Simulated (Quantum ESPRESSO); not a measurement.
# BP in Quantum ESPRESSO: the effect of exact exchange

Crystal: BP.

```xyz
2
Lattice="0.0000 2.2690 2.2690 2.2690 0.0000 2.2690 2.2690 2.2690 0.0000" Properties=species:S:1:pos:R:3 pbc="T T T"
P     3.4035    3.4035    3.4035
B     0.0000    0.0000    0.0000
```

Alike in all runs:

| Item | Value |
| --- | --- |
| Program | Quantum ESPRESSO 7.5 |
| Task | single point |
| Functional | PBE0 |
| Potentials or basis | SG15 PBE 1.2 |
| Cutoff | 952 eV |
| Density cutoff | 3810 eV |
| k mesh | 4 × 4 × 4 |
| Occupations | fixed |
| Spin | no spin polarisation |

```csv
exact exchange,gap on the mesh (eV)
0.05,1.65
0.1,1.94
0.15,2.24
0.25,2.85
0.35,3.46
0.5,?
```

Problem. What does the run with exact exchange 0.5 give?

Solution. gap on the mesh 4.41 eV.

Worked out: A straight line through the other rows of the gap on the mesh, of slope 6.05 eV per unit of exact exchange, extrapolates to 4.36 eV, against the run's 4.41.

Caveats: all runs use coarse meshes.

A k mesh can miss the band edges.

Time and hardware: 6 timed runs behind this (PBE0 single point; inputs of 2 atoms) took 14 to 32 s of wall time each (median 21 s), on 2 MPI ranks of Intel Xeon Platinum 8488C (Sapphire Rapids). The hosts were shared with other jobs, which can slow a run.
